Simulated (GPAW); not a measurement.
Crystal: NiO.

```
CELL_PARAMETERS angstrom
0.00000 2.08590 2.08590
2.08590 0.00000 2.08590
2.08590 2.08590 0.00000
ATOMIC_POSITIONS crystal
Ni 0.00000 0.00000 0.00000
O 0.50000 0.50000 0.50000
```

| Property | Result |
| --- | --- |
| Program | GPAW 26.7.0 |
| Task | relaxation of cell and atoms |
| Functional | PBEsol |
| Potentials or basis | PAW data sets generated in the run's folder for this functional |
| Cutoff | 800 eV |
| Basis | pw |
| k mesh | 9 × 9 × 9 |
| Occupations | fermi-dirac, width 0.05 eV |
| Spin | collinear spin, ferromagnetic start |
| Starting moments | [1.0, 0.0] μB |

At the start: pressure -4.5 GPa; volume 9.08 Å³/atom.

Where does the relaxation end?

Over 4 steps the energy falls by 3.5 meV/atom and the volume is 8.87 Å³/atom (-2.3 %); space group Fm-3m (No. 225, to 0.05 Å); moment 1.09 μB per cell.

The path:
```tsv
step	energy change (eV)	largest force (eV/Å)	pressure (GPa)	volume (Å³)
1	0.0000	0.0000	-4.49	18.15
2	-0.0028	0.0000	-3.65	18.05
3	-0.0067	0.0000	1.04	17.64
4	-0.0069	0.0000	-0.06	17.73
```

Final structure:
```
CELL_PARAMETERS angstrom
0.00000 2.06967 2.06967
2.06967 0.00000 2.06967
2.06967 2.06967 0.00000
ATOMIC_POSITIONS crystal
Ni 0.00000 0.00000 0.00000
O 0.50000 0.50000 0.50000
```

Caveat: each step starts from the last one's moments, so a moment once lost doesn't come back; the stock nickel data set gives pressures a few GPa off other programs; the real-space grid changes only in steps as the cell moves; a cell with one magnetic atom can't hold antiferromagnetic order, which such compounds often take.

Time and hardware: the PBEsol cell relaxation behind this (2 atoms in its input) took 1.8 min (wall time) on one thread of Arm Neoverse V2. The host was shared with other jobs, which can slow a run.
